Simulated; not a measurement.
# NaBH4: a relaxation

The task: find the equilibrium cell of NaBH4.

Method: DFT PBE+D3(BJ), scalar-relativistic, plane waves, PAW.

### 1 Starting point

Symmetry: F-43m, No. 216, cubic system. Conventional cell: a = 6.038 Å, b = 6.038 Å, c = 6.038 Å, α = 90.00°, β = 90.00°, γ = 90.00°. Na (site symmetry -43m) has 12 H at 2.52 Å as nearest neighbours. B (site symmetry -43m) has 4 H at 1.22 Å as nearest neighbours. H (site symmetry 3m) has 1 B at 1.22 Å as nearest neighbours.

As a file:

```
CELL_PARAMETERS angstrom
0.00000 3.01913 3.01913
3.01913 0.00000 3.01913
3.01913 3.01913 0.00000
ATOMIC_POSITIONS crystal
Na 0.00000 0.00000 0.00000
B 0.50000 0.50000 0.50000
H 0.61633 0.15101 0.61633
H 0.61633 0.61633 0.61633
H 0.61633 0.61633 0.15101
H 0.15101 0.61633 0.61633
```

Source of the structure: the Materials Project (structure only).

### 2 Quick check of gap, pressure and forces

input.yaml

```yaml
crystal:
  lattice:
    - [0.0, 3.01912878, 3.01912878]
    - [3.01912878, 0.0, 3.01912878]
    - [3.01912878, 3.01912878, 0.0]
  atoms:
    - { symbol: Na, position: [0.0, 0.0, 0.0] }
    - { symbol: B, position: [0.5, 0.5, 0.5] }
    - { symbol: H, position: [0.61632971, 0.15101087, 0.61632971] }
    - { symbol: H, position: [0.61632971, 0.61632971, 0.61632971] }
    - { symbol: H, position: [0.61632971, 0.61632971, 0.15101087] }
    - { symbol: H, position: [0.15101087, 0.61632971, 0.61632971] }
basis:
  ecutwfc: 420
kpoints:
  mp_grid: { grid: [6, 6, 6] }
hamiltonian:
  xc: pbe
  dispersion: d3bj
scf:
  occupations: { method: gaussian, width: 0.1 }
output:
  forces: true
  stress: true
  eigenvalues: true
```

Started as:

```
$ dft run input.yaml --threads 4 --pin off --max-ram 9216MiB --backend cpu --events-out ev --progress --plain --runs-dir out
```

The program printed:

```text
[... 35 lines left out ...]
SCF 1 converged in 6 iterations: F = -1708.252439 eV  dr2 = 6.61e-9
SCF converged after 6 iterations
Free energy (F): -1708.252439 eV
Harris-Foulkes:  -1708.252439 eV  (|F-HF|=5.73e-9)
Internal energy: -1708.252439 eV  (E = F + TS)
E sigma→0 (E₀):  -1708.252439 eV
Fermi energy:    2.222454 eV
--- Per-component energies (eV) ---
  E_band       = -260.069222
  E_kinetic    = 227.681792
  E_local      = -1503.229439  (includes V_loc(G=0)·N_el)
  E_nonlocal   = 132.928284
  E_hartree    = 532.213482
  E_xc         = -108.537290
  E_vxc        = -136.409307  (∫ρ·V_xc dr)
  E_paw        = -344.136020  (= ΣΔE_a)
  E_vpaw       = -45.465547  (= ΣTr[D̂ρ^β])
  E_aug_tail   = -0.005338  (compensation charges beyond the density's cutoff)
  E_ewald      = -644.629044
  E_disp       = -0.538865  (pairwise vdW)
  E_smearing   = -0.000000  (= −TS)
  E_closure    = -0.000000  (closes the sum)
  Σ components = -1708.252439   (vs F -1708.252439, Δ=0.00e0)
--- Forces (eV/Å), atoms counted from 1 ---
  atom   1  Na    -0.00000000    -0.00000000    -0.00000000
  atom   2  B      0.00000000    -0.00000000    -0.00000000
  atom   3  H     -0.06553745     0.06553745    -0.06553745
  atom   4  H      0.06553745     0.06553745     0.06553745
  atom   5  H     -0.06553745    -0.06553745     0.06553745
  atom   6  H      0.06553745    -0.06553745    -0.06553745
  max |Σ_I F_I| component: 1.94e-16 eV/Å
--- Stress (GPa, compression-positive) ---
       -0.221960      -0.000000      -0.000000
       -0.000000      -0.221960       0.000000
       -0.000000       0.000000      -0.221960
  P = ⅓ Tr σ = -0.2220 GPa (-2.220 kbar)
--- Band table (eV; the first three rows and the last of 16) ---
  k-point 0: bands = ["-50.2601", "-22.1700", "-22.1700", "-22.1700", "-8.0465", "-1.1000", "-1.1000", "-1.1000", "5.6974", "8.0844", "8.0844", "8.0844", "10.0021"]
  k-point 1: bands = ["-50.2600", "-22.1729", "-22.1703", "-22.1703", "-7.8530", "-1.6974", "-1.1679", "-1.1679", "6.0976", "7.3836", "8.3860", "8.3860", "11.5110"]
  k-point 2: bands = ["-50.2599", "-22.1786", "-22.1709", "-22.1709", "-7.3778", "-2.8331", "-1.2967", "-1.2967", "5.8099", "8.2689", "8.7129", "8.7129", "11.6934"]
  k-point 15: bands = ["-50.2597", "-22.1785", "-22.1754", "-22.1741", "-6.7175", "-3.4341", "-1.8735", "-1.7959", "6.3945", "6.7331", "8.6128", "10.3444", "12.3308"]
```

It took 0.86 s on 4 threads of Arm Neoverse V2, shared host; peak memory 0.29 GiB.

The probe gives pressure -0.2 GPa, largest force 0.11 eV/Å, gap on this mesh 6.64 eV. The gap decides the next run's mesh: 8×8×8 points and a smearing of 0.02 eV.

### 3 Relaxing cell and atoms

input.yaml, as its differences from that of step 2:

```diff
@@ -15,3 +15,3 @@
 kpoints:
-  mp_grid: { grid: [6, 6, 6] }
+  mp_grid: { grid: [8, 8, 8] }
 hamiltonian:
@@ -20,3 +20,3 @@
 scf:
-  occupations: { method: gaussian, width: 0.1 }
+  occupations: { method: gaussian, width: 0.02 }
 output:
@@ -25 +25,6 @@
   eigenvalues: true
+relax:
+  adjacent_minimum: "off"
+  f_tol: 0.005
+  max_steps: 80
+  cell: { stress_tol: 0.05 }
```

Started as:

```
$ dft run input.yaml --threads 4 --pin off --max-ram 9216MiB --backend cpu --events-out ev --progress --plain --runs-dir out
```

The program printed:

```text
Warning: RAYON_NUM_THREADS=4 ignored (pool sized by the plan → 4); use --threads N
Engine: dft, aarch64-unknown-linux-gnu
Pseudopotentials: kind: paw
Pseudopotential: Na, paw, valence charge 9, recommended cutoff 420 eV (normal), Na.paw
Pseudopotential: B, paw, valence charge 3, recommended cutoff 420 eV (normal), B.paw
Pseudopotential: H, paw, valence charge 1, recommended cutoff 420 eV (normal), H.paw
Functional definition: PBE
  parameter kappa = 0.804
  parameter beta = 0.06672455060314922
  exchange = pbe_x(kappa = kappa, mu = beta*pi^2/3)
  correlation = pbe_c(beta = beta)
Crystal: 6 atoms, lattice volume = 55.040 Å³
Basis set: ecut = 420 eV, 1067 PW (Γ), exchange–correlation on 60×60×60 points (8 copies of the dense FFT grid, shifted against one another)
Bands: 14, of which v1, the nominal top of the filled ones, is band 8 counted from 1 (7 counted from 0)
Symmetry: 24 space group operations
Space group: F-43m (ITA 216), of the structure as read, at distance tolerance 3.8e-5 Å
k-points: 29 of 512 (time reversal used)
Non-local potential: Na, projectors of the file, l = 0: 3, l = 1: 2, l = 2: 1
Non-local potential: B, projectors of the file, l = 0: 2, l = 1: 2, l = 2: 1
Non-local potential: H, projectors of the file, l = 0: 2, l = 1: 1
PAW form: soft (Blöchl's): semilocal exchange-correlation on the pseudo side does not see the compensation charge
PAW one-centre angular grid: Na, 110 points (default); XC on 64 Gauss nodes
PAW one-centre angular grid: B, 110 points (default); XC on 64 Gauss nodes
PAW one-centre angular grid: H, 110 points (default); XC on 64 Gauss nodes
Initial density: superposition of atomic densities (neutral atoms: chi_scale 0, normalization atom), corrected by the library's trained network
Initial wavefunctions: pseudopotential atomic-orbital guess
Functional: x = pbe(κ = 0.804, μ = 0.2195149727645171), c = pbe(β = 0.06672455060314922)
SCF iter   1: F=—  HF=-1708.252460 eV  |F-HF|=—  |Δ(HF+E_count)|=         —  Δρ=2.49e-3  dr2=3.74e-3  ethr=1.77e-3  ⟨swp⟩=6.0  Hψ=2221  notcnv=0  defer=1
preconditioner: auto → none  [insulator: Δε(μ)=6.623 eV  Ē_g=12.556 eV  σ=0.020 eV  W_gap=1.00  n_scr=14 (ndim 8)  ℏωp=14.2 eV  f_vac=0.076  D(μ)=0.00/eV (n_scr^D=0)  ε∞_Penn≈2.3]
SCF iter   2: F=—  HF=-1708.252110 eV  |F-HF|=—  |Δ(HF+E_count)|=   3.50e-4  Δρ=9.31e-4  dr2=3.89e-4  ethr=2.34e-5  ⟨swp⟩=2.7  Hψ=925  notcnv=0  defer=45
SCF iter   3: F=—  HF=-1708.252306 eV  |F-HF|=—  |Δ(HF+E_count)|=   1.96e-4  Δρ=2.03e-4  dr2=2.92e-5  ethr=2.43e-6  ⟨swp⟩=2.0  Hψ=537  notcnv=0  defer=45
SCF iter   4: F=—  HF=-1708.252370 eV  |F-HF|=—  |Δ(HF+E_count)|=   6.30e-5  Δρ=5.96e-5  dr2=1.27e-6  ethr=1.82e-7  ⟨swp⟩=2.0  Hψ=477  notcnv=0  defer=45
SCF iter   5: F=—  HF=-1708.252375 eV  |F-HF|=—  |Δ(HF+E_count)|=   5.29e-6  Δρ=2.86e-5  dr2=2.16e-7  ethr=7.94e-9  ⟨swp⟩=2.0  Hψ=593  notcnv=0  defer=45
SCF iter   6: F=-1708.252375 eV  HF=-1708.252375 eV  |F-HF|=1.06e-8  |Δ(HF+E_count)|=   8.60e-8  Δρ=6.59e-6  dr2=9.95e-9  ethr=6.25e-10  ⟨swp⟩=7.1  Hψ=1914  notcnv=0
SCF 1 converged in 6 iterations: F = -1708.252375 eV  dr2 = 9.95e-9
relax step   1: F+E_penalty+E_count = -1708.25237472 eV  Δ(F+E_penalty+E_count) = +0.000e0 eV  max|allowed force component| = 6.555e-2 eV/Å  Δτ_max = 0.0000 Å  P = -0.222 GPa  Ω = 55.040 Å³  (6 SCF iters, dr2 threshold 1.00e-7 eV, accepted)
Crystal: 6 atoms, lattice volume = 53.083 Å³
Basis set: ecut = 420 eV, 1037 PW (Γ), exchange–correlation on 60×60×60 points (8 copies of the dense FFT grid, shifted against one another)
Initial density: handed on by an earlier stage of this run
Initial wavefunctions: those handed on with the density
iter 1 solved again at ethr=2.30e-5 eV; its pass at ethr=3.10e-3 eV (dr2=3.68e-3 eV) is discarded
SCF iter   1: F=—  HF=-1708.259365 eV  |F-HF|=—  |Δ(HF+E_count)|=         —  Δρ=3.23e-3  dr2=3.70e-3  ethr=2.30e-5  ⟨swp⟩=1.7  Hψ=2645  notcnv=0
preconditioner: auto → none  [insulator: Δε(μ)=6.537 eV  Ē_g=12.751 eV  σ=0.020 eV  W_gap=1.00  n_scr=14 (ndim 8)  ℏωp=14.4 eV  f_vac=0.055  D(μ)=0.00/eV (n_scr^D=0)  ε∞_Penn≈2.3]
SCF iter   2: F=—  HF=-1708.259187 eV  |F-HF|=—  |Δ(HF+E_count)|=   1.78e-4  Δρ=1.30e-3  dr2=5.93e-4  ethr=2.30e-5  ⟨swp⟩=2.0  Hψ=572  notcnv=0
SCF iter   3: F=—  HF=-1708.259334 eV  |F-HF|=—  |Δ(HF+E_count)|=   1.47e-4  Δρ=2.82e-4  dr2=3.05e-5  ethr=3.70e-6  ⟨swp⟩=2.0  Hψ=683  notcnv=0
SCF iter   4: F=—  HF=-1708.259350 eV  |F-HF|=—  |Δ(HF+E_count)|=   1.65e-5  Δρ=9.09e-5  dr2=2.10e-6  ethr=1.91e-7  ⟨swp⟩=2.0  Hψ=511  notcnv=0
SCF iter   5: F=-1708.259353 eV  HF=-1708.259353 eV  |F-HF|=1.80e-8  |Δ(HF+E_count)|=   2.30e-6  Δρ=9.72e-6  dr2=5.06e-8  ethr=1.68e-9  ⟨swp⟩=5.9  Hψ=1805  notcnv=0
SCF 2 converged in 5 iterations: F = -1708.259353 eV  dr2 = 5.06e-8
relax step   2: F+E_penalty+E_count = -1708.25935262 eV  Δ(F+E_penalty+E_count) = -6.978e-3 eV  max|allowed force component| = 2.202e-3 eV/Å  Δτ_max = 0.0181 Å  P = +0.114 GPa  Ω = 53.083 Å³  energy of the carried Pulay correction = +2.242e-3 eV  (5 SCF iters, dr2 threshold 2.69e-7 eV, accepted)
Crystal: 6 atoms, lattice volume = 53.364 Å³
iter 1 solved again at ethr=5.51e-7 eV; its pass at ethr=3.10e-3 eV (dr2=8.81e-5 eV) is discarded
SCF iter   1: F=—  HF=-1708.259129 eV  |F-HF|=—  |Δ(HF+E_count)|=         —  Δρ=4.48e-4  dr2=8.44e-5  ethr=5.51e-7  ⟨swp⟩=2.2  Hψ=2374  notcnv=0
preconditioner: auto → none  [insulator: Δε(μ)=6.553 eV  Ē_g=12.716 eV  σ=0.020 eV  W_gap=1.00  n_scr=14 (ndim 8)  ℏωp=14.4 eV  f_vac=0.065  D(μ)=0.00/eV (n_scr^D=0)  ε∞_Penn≈2.3]
SCF iter   2: F=—  HF=-1708.259139 eV  |F-HF|=—  |Δ(HF+E_count)|=   1.05e-5  Δρ=1.88e-4  dr2=1.33e-5  ethr=5.28e-7  ⟨swp⟩=1.0  Hψ=406  notcnv=0
SCF iter   3: F=—  HF=-1708.259139 eV  |F-HF|=—  |Δ(HF+E_count)|=   3.17e-7  Δρ=2.53e-5  dr2=1.86e-7  ethr=8.29e-8  ⟨swp⟩=2.0  Hψ=515  notcnv=0
SCF iter   4: F=-1708.259140 eV  HF=-1708.259140 eV  |F-HF|=3.74e-9  |Δ(HF+E_count)|=   1.62e-7  Δρ=7.98e-6  dr2=2.61e-8  ethr=2.03e-10  ⟨swp⟩=5.0  Hψ=1730  notcnv=0
SCF 3 converged in 4 iterations: F = -1708.259140 eV  dr2 = 2.61e-8
relax step   3: F+E_penalty+E_count = -1708.25913954 eV  Δ(F+E_penalty+E_count) = +2.131e-4 eV  max|allowed force component| = 2.814e-3 eV/Å  Δτ_max = 0.0022 Å  P = +0.023 GPa  Ω = 53.364 Å³  energy of the carried Pulay correction = +1.915e-3 eV  (4 SCF iters, dr2 threshold 3.25e-8 eV, accepted)
Initial wavefunctions: pseudopotential atomic-orbital guess (no wavefunctions were taken with the density)
iter 1 solved again at ethr=4.06e-8 eV; its pass at ethr=3.10e-3 eV (dr2=6.50e-6 eV) is discarded
SCF iter   1: F=—  HF=-1708.257423 eV  |F-HF|=—  |Δ(HF+E_count)|=         —  Δρ=9.11e-5  dr2=4.57e-7  ethr=4.06e-8  ⟨swp⟩=3.0  Hψ=3333  notcnv=0
preconditioner: auto → none  [insulator: Δε(μ)=6.554 eV  Ē_g=12.718 eV  σ=0.020 eV  W_gap=1.00  n_scr=14 (ndim 8)  ℏωp=14.4 eV  f_vac=0.063  D(μ)=0.00/eV (n_scr^D=0)  ε∞_Penn≈2.3]
SCF iter   2: F=—  HF=-1708.257445 eV  |F-HF|=—  |Δ(HF+E_count)|=   2.16e-5  Δρ=4.58e-5  dr2=1.06e-7  ethr=2.86e-9  ⟨swp⟩=2.0  Hψ=522  notcnv=0
SCF iter   3: F=—  HF=-1708.257445 eV  |F-HF|=—  |Δ(HF+E_count)|=   9.51e-7  Δρ=4.51e-6  dr2=9.53e-9  ethr=6.63e-10  ⟨swp⟩=2.0  Hψ=522  notcnv=0
SCF iter   4: F=—  HF=-1708.257445 eV  |F-HF|=—  |Δ(HF+E_count)|=   1.49e-9  Δρ=9.62e-7  dr2=1.79e-10  ethr=5.96e-11  ⟨swp⟩=2.0  Hψ=515  notcnv=0
SCF iter   5: F=-1708.257445 eV  HF=-1708.257445 eV  |F-HF|=2.36e-11  |Δ(HF+E_count)|=  4.91e-10  Δρ=3.13e-7  dr2=3.00e-11  ethr=1.00e-12  ⟨swp⟩=4.0  Hψ=1218  notcnv=0
SCF 4 converged in 5 iterations: F = -1708.257445 eV  dr2 = 3.00e-11
relax step   4: F+E_penalty+E_count = -1708.25744547 eV  Δ(F+E_penalty+E_count) = +1.694e-3 eV  max|allowed force component| = 2.888e-3 eV/Å  Δτ_max = 0.0000 Å  P = -0.003 GPa  Ω = 53.364 Å³  stress off target by 3.05e-3 GPa  SCF on the basis re-selected at this cell (its energy is not comparable with the rows above)  (5 SCF iters)
basis re-selected at this cell: Δ(F+E_penalty+E_count) = +1.694e-3 eV, ΔP = -0.026 GPa vs the last step (what re-selecting the basis moved, of the pressure what is left beyond the Pulay correction that the steps carried, after the strain that the cell walked since its last selection, with what the two solves' SCF thresholds leave and, on support functions, any second-order correction that the steps lacked; it is no measure of the basis error at this ecutwfc). This SCF's stress stands 3.05e-3 GPa from its target on what of the cell is left free (relax.cell.stress_tol is 5.00e-2 GPa) and its largest allowed force component is 2.89e-3 eV/Å (relax.f_tol is 5.00e-3 eV/Å): within both
SCF converged after 5 iterations
Free energy (F): -1708.257445 eV
Harris-Foulkes:  -1708.257445 eV  (|F-HF|=2.36e-11)
Internal energy: -1708.257445 eV  (E = F + TS)
E sigma→0 (E₀):  -1708.257445 eV
Fermi energy:    2.381283 eV
--- Per-component energies (eV) ---
  E_band       = -257.005627
  E_kinetic    = 227.828454
  E_local      = -1490.252096  (includes V_loc(G=0)·N_el)
  E_nonlocal   = 132.940784
  E_hartree    = 527.229050
  E_xc         = -108.626311
  E_vxc        = -136.539048  (∫ρ·V_xc dr)
  E_paw        = -344.123161  (= ΣΔE_a)
  E_vpaw       = -45.436253  (= ΣTr[D̂ρ^β])
  E_aug_tail   = -0.005412  (compensation charges beyond the density's cutoff)
  E_ewald      = -652.692906
  E_disp       = -0.555848  (pairwise vdW)
  E_smearing   = -0.000000  (= −TS)
  E_closure    = 0.000000  (closes the sum)
  Σ components = -1708.257445   (vs F -1708.257445, Δ=0.00e0)
--- Forces (eV/Å), atoms counted from 1 ---
  atom   1  Na     0.00000000     0.00000000     0.00000000
  atom   2  B     -0.00000000    -0.00000000    -0.00000000
  atom   3  H     -0.00288800     0.00288800    -0.00288800
  atom   4  H      0.00288800     0.00288800     0.00288800
  atom   5  H     -0.00288800    -0.00288800     0.00288800
  atom   6  H      0.00288800    -0.00288800    -0.00288800
  max |Σ_I F_I| component: 1.77e-16 eV/Å
--- Stress (GPa, compression-positive) ---
       -0.003045      -0.000000      -0.000000
       -0.000000      -0.003045       0.000000
       -0.000000       0.000000      -0.003045
  P = ⅓ Tr σ = -0.0030 GPa (-0.030 kbar)
--- Band table (eV; the first three rows and the last of 29) ---
  k-point 0: bands = ["-50.0187", "-21.9296", "-21.9296", "-21.9296", "-7.9791", "-0.8954", "-0.8954", "-0.8954", "6.0338", "8.2605", "8.2605", "8.2605", "10.1545", "12.5902"]
  k-point 1: bands = ["-50.0187", "-21.9316", "-21.9298", "-21.9298", "-7.8620", "-1.2702", "-0.9384", "-0.9384", "6.3198", "7.6826", "8.4501", "8.4501", "11.2374", "12.0245"]
  k-point 2: bands = ["-50.0186", "-21.9363", "-21.9303", "-21.9303", "-7.5409", "-2.1264", "-1.0385", "-1.0385", "6.2853", "7.9152", "8.8123", "8.8123", "11.7164", "11.7164"]
  k-point 28: bands = ["-50.0183", "-21.9383", "-21.9370", "-21.9344", "-6.5359", "-3.3560", "-1.7816", "-1.6702", "7.2037", "7.3390", "8.0925", "10.1807", "13.0301", "13.0978"]
--- Relaxed structure (3 steps of the walk, 3 accepted, 1 SCFs on fresh bases) ---
  F+E_penalty+E_count = -1708.25744547 eV   max|allowed force component| = 2.888e-3 eV/Å   (the final SCF, on the basis selected at the relaxed cell)
  cell:  # Å, volume = 53.3641 Å³
    - [2.2562944283165788e-33, 2.988177990623077, 2.988177990623077]
    - [2.988177990623077, 1.6798804670952648e-33, 2.988177990623077]
    - [2.988177990623077, 2.988177990623077, 3.251484278491498e-33]
  atoms:
    - { symbol: Na, position: [-2.0948138134180748e-19, 2.992591162025717e-20, -1.8554065204560387e-19] }
    - { symbol: B, position: [0.5, 0.5, 0.5] }
    - { symbol: H, position: [0.617844744125195, 0.14646576762441532, 0.6178447441251949] }
    - { symbol: H, position: [0.617844744125195, 0.617844744125195, 0.617844744125195] }
    - { symbol: H, position: [0.617844744125195, 0.617844744125195, 0.14646576762441532] }
    - { symbol: H, position: [0.14646576762441532, 0.617844744125195, 0.6178447441251949] }
```

Run time: 2.3 s. Hardware: 4 threads of Arm Neoverse V2, shared host; peak memory 0.34 GiB.

Step by step:

```
step  energy from step 1 (eV/cell)  largest force component (eV/Å)  pressure (GPa)  volume (Å³)
   1                        0.0000                          0.0656           -0.22        55.04
   2                       -0.0070                          0.0022            0.11        53.08
   3                       -0.0068                          0.0028            0.02        53.36
   4                       -0.0051                          0.0029            0.00        53.36
```

Step 1 is the start. Step 4 repeats the geometry before it on a plane-wave basis chosen anew for that cell, so its energy need not be comparable with the rows above.

Lengths and angles in the start's conventional setting:

|  | before | after | change |
| --- | --- | --- | --- |
| a (Å) | 6.038 | 5.976 | -1.0 % |
| b (Å) | 6.038 | 5.976 | -1.0 % |
| c (Å) | 6.038 | 5.976 | -1.0 % |
| volume (Å³/atom) | 9.17 | 8.89 | -3.0 % |
| shortest distance (Å) | 1.217 | 1.220 | +0.3 % |
| space group (0.01 Å) | F-43m | F-43m | same |

Forces and stress were held to the start's 24 operations: a distortion of lower symmetry was not tested.

### 4 Outcome

| quantity | value |
| --- | --- |
| relaxed cell (conventional) | a = 5.976 Å, b = 5.976 Å, c = 5.976 Å, α = 90.00°, β = 90.00°, γ = 90.00° |
| space group (0.01 Å) | F-43m (No. 216) |
| volume | 8.89 Å³/atom |
| gap on the mesh | 6.55 eV |

In words: The cell shrank by 3.0 % in volume on relaxing.

The gaps are Kohn-Sham values of a semilocal functional, not quasiparticle or optical gaps. Such gaps usually fall short of the measured ones.
